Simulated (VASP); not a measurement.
Runs of VASP 6.6.1 on SiTe2. It takes space group P-3m1 (No. 164, trigonal). The conventional cell has a = 3.800 Å, b = 3.800 Å, c = 7.079 Å, α = 90.00°, β = 90.00°, γ = 120.00°. Te (site symmetry 3m) has 3 Si at 2.72 Å as nearest neighbours. Around Si (site symmetry -3m) lie 6 Te at 2.72 Å. The cell comes from a database or a generator and needn't be the stable form of this composition.

```csv
task,level,potentials or basis,spin,cell,k mesh,smearing,further INCAR settings,gap on the mesh (eV),pressure (GPa),moment (μB),largest force (eV/Å)
electric field gradients,revPBE+D4,"VASP PAW PBE potentials, release 64 (Te, Si)","collinear, ferrimagnetic start, SOC",volume scaled by 1.25,6 × 6 × 3,fermi-dirac 0.02 eV,ALGO = Normal; EDIFF = 1e-08,-,(a),0.00,1.01
single point,LDA,"VASP PAW LDA potentials, release 54 (Te, Si)",off,as given,8 × 8 × 4,gaussian 0.05 eV,ALGO = Normal; EDIFF = 1e-07,none,-2.4,-,0.04
electron localisation function,PBEsol+rVV10,"VASP PAW PBE potentials, release 64 (Te, Si)","collinear, random start",as given,8 × 8 × 4,tetrahedron,ALGO = Normal; EDIFF = 1e-07,none,-1.7,0.00,(b)
single point,BEEF-vdW,"VASP PAW PBE potentials, release 54 (Te, Si)",off,"atoms moved at random, drawn with an rms of 0.02 Å",8 × 8 × 4,gaussian 0.05 eV,ALGO = Fast; EDIFF = 1e-07,none,1.0,-,0.32
```

Alike in all rows: cutoff (eV) 520.

Q: Estimate the missing entries.

A: (a) -7.8; (b) 0.10.

Caveats: the PAW data sets were made with another functional, which shifts forces and pressure a little (some runs); tetrahedron occupations give inexact forces and stress in metals (some runs).

A k mesh can miss the band edges, and rows without SOC leave out spin-orbit coupling on Te.

A gap of «none» marks a metal or a gap under the smearing width.

Run times: 4 timed runs behind this (inputs of 3 atoms) took 22 s to 3.9 min of wall time each, on one MPI rank of Intel Xeon Platinum 8488C (Sapphire Rapids). Of these: LDA single point, 22 s; BEEF-vdW single point, 2.3 min. Launch command of the longest: `mpirun -np 1 vasp_ncl > vasp.out`. This isn't a like-for-like benchmark. The hosts were shared with other jobs.
